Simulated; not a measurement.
Crystal: NbTe2.

```
CELL_PARAMETERS angstrom
3.72046 0.00000 0.00000
-1.86023 3.22202 0.00000
0.00000 0.00000 7.14827
ATOMIC_POSITIONS crystal
Te 0.33333 0.66667 0.25437
Te 0.66667 0.33333 0.74563
Nb 0.00000 0.00000 0.00000
```

Measurements of this composition are mostly on another form, of space group No. 12.

Base run:

- Program: an electronic-structure code
- Functional: PBEsol
- Potentials or basis: all-electron LAPW, scalar-relativistic
- Cutoff: 218 eV (chosen from the basis error)
- Basis error allowed: 0.002 eV/atom
- k mesh: 8 × 8 × 4
- Occupations: fermi-dirac, width 0.05 eV
- Spin: no spin polarisation
- Hubbard terms: Nb d U = 4 eV

Its results: band gap on the k mesh none (metal or under the smearing width); pressure -2.5 GPa; largest force 0.109 eV/Å.

Q: The run is repeated on the same cell with these changes: hubbard terms from Nb d U = 4 eV to Nb d U = 6 eV. What comes out?

A: Band gap on the k mesh none (metal or under the smearing width); pressure -0.9 GPa; largest force 0.071 eV/Å.

Caveats: U is the effective U less J, on atomic orbitals that reach past the spheres; this functional lacks dispersion, which binds the layers, so the pressure and a relaxed spacing across them are unreliable; U without spin polarisation on a metal has little footing; the U is typed as a test and isn't derived for this compound; the density of states is complete only up to the lowest level of the last band computed.

Run times: of two timed runs behind this (inputs of 3 atoms), the shorter needed 17 s of wall time and the longer 26 s, on 2 threads of Arm Neoverse V2. Launch command: `dft run input.yaml --threads 2 --pin off --max-ram 8192MiB --backend cpu --events-out ev --progress --plain --runs-dir out`. The hosts were shared with other jobs. The program was a development build.
